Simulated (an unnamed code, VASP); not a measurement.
MgTe: VASP beside the unnamed code

File INCAR:

```
SYSTEM = MgTe
  PREC = Accurate
  ENCUT = 520
  EDIFF = 1E-7
  ISMEAR = 0
  SIGMA = 0.01
  LREAL = .FALSE.
  LASPH = .TRUE.
  NELM = 100
  ALGO = Normal
  ISIF = 2
  LWAVE = .FALSE.
  LCHARG = .TRUE.
  GGA = PS
  LELF = .TRUE.
  LVHAR = .TRUE.
  NBANDS = 16
```

File KPOINTS:

```
Automatic mesh
0
G
  4 4 3
  0 0 0
```

Contents of POSCAR:

```
MgTe
1.0
    4.2142942200      0.0000000000      0.0000000000
   -2.1071471100      3.6496858500      0.0000000000
    0.0000000000      0.0000000000      6.8621117800
Mg Te
2 2
Direct
    0.0000000000      0.0000000000      0.5000000000
    0.0000000000      0.0000000000      0.0000000000
    0.3333333333      0.6666666667      0.2500000000
    0.6666666667      0.3333333333      0.7500000000
```

Input for the unnamed code:

```yaml
crystal:
  lattice:
    - [4.21429422, 0.0, 0.0]
    - [-2.10714711, 3.64968585, 0.0]
    - [0.0, 0.0, 6.86211178]
  atoms:
    - { symbol: Mg, position: [0.0, 0.0, 0.5] }
    - { symbol: Mg, position: [0.0, 0.0, 0.0] }
    - { symbol: Te, position: [0.3333333333333333, 0.6666666666666666, 0.25] }
    - { symbol: Te, position: [0.6666666666666666, 0.3333333333333333, 0.75] }
basis:
  ecutwfc: 500.0
kpoints:
  mp_grid:
    grid: [4, 4, 3]
    shift: [0.0, 0.0, 0.0]
hamiltonian:
  xc: pbesol
scf:
  occupations:
    method: fixed
output:
  eigenvalues: true
```

The cell comes from a database or a generator and needn't be the stable form of this composition.

Alike in both runs: task single point; functional PBEsol; k mesh 4 × 4 × 3; no spin polarisation.

```csv
,VASP,unnamed code
version,VASP 6.6.1,unnamed code
potentials or method,"VASP PAW PBE potentials, release 64 (Mg, Te)","plane waves, PAW"
plane-wave cutoff (eV),520,500
occupations,"gaussian, width 0.01 eV",fixed
valence electrons in the cell,16,52
```

```tsv
	VASP	unnamed code	unnamed code less VASP
gap on the k mesh at the Fermi level (eV)	1.41	1.43	+0.018
```

The two sets of potentials don't hold the same shells in valence.

Caveats: the k mesh is coarse (spacing up to 0.43 Å⁻¹), so the values aren't converged; spin-orbit coupling is left out, which moves the levels of the heavy elements; an odd mesh through Γ misses points on the zone boundary, where band edges often lie. As with any semilocal functional, this PBEsol gap is likely too small.
